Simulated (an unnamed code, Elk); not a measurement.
## MoF3: levels with and without spin–orbit coupling

```
Mo F
1.0
     3.89850    0.00000    0.00000
     0.00000    3.89850    0.00000
     0.00000    0.00000    3.89850
Mo F
1 3
Direct
  0.00000 0.00000 0.00000
  0.50000 0.00000 0.00000
  0.00000 0.50000 0.00000
  0.00000 0.00000 0.50000
```

Atom numbers follow the list: Mo1, F2, F3, F4.

The conventional cell has a = 3.899 Å, b = 3.899 Å, c = 3.899 Å, α = 90.00°, β = 90.00°, γ = 90.00°. Mo (atom 1) is surrounded by 6 F at 1.95 Å. Around F (atom 2) lie 2 Mo at 1.95 Å.

The geometry is COD entry 2311072, unchecked; take it as a test cell.

Spin polarisation is left out, and whether a magnetic state lies lower isn't shown here.

All numbers are computed: DFT, PBE, all-electron APW+lo, Dirac cores, scalar-relativistic bands (Elk 11.2.3 with local patches); DFT, PBE, all-electron APW+lo, Dirac cores, scalar-relativistic bands with second-variational spin-orbit coupling (Elk 11.2.3 with local patches).

Sampling and basis: a Γ-centred 8×8×8 k mesh, Fermi–Dirac smearing of 0.0816 eV, R·Kmax = 8 on the mean sphere radius, lmax = 10, no spin polarisation; the unnamed code's LAPW agrees with Elk's plain run of this crystal in finding no gap (where the two part, Elk's levels and gaps are left out).

Levels between -4 and 3 eV, each run counted from its own valence-band top where it has a gap, else its Fermi level. Scalar levels are listed once for both spins; with the coupling every spinor state is counted. Levels near the edges of the range can cross them.

Task: At Γ (0.000, 0.000, 0.000) the scalar-relativistic levels are -1.43 (×3), 1.35 (×2), 1.67. What are they with spin–orbit coupling?

Result: -1.47 (×4), -1.33 (×2), 1.35 (×4), 1.67 (×2).

Task: At M (0.500, 0.500, 0.000) the scalar-relativistic levels are 0.09 (×2), 1.11, 2.43. What are they with spin–orbit coupling?

Result: 0.04 (×2), 0.13 (×2), 1.12 (×2), 2.44 (×2).

Task: At R (0.500, 0.500, 0.500) the scalar-relativistic levels are 1.16 (×3). What are they with spin–orbit coupling?

Result: 1.11 (×4), 1.26 (×2).

Wall times with 4 atoms in the input: unnamed code, 59 s, on one thread (processor not recorded). The unnamed code was a development build.
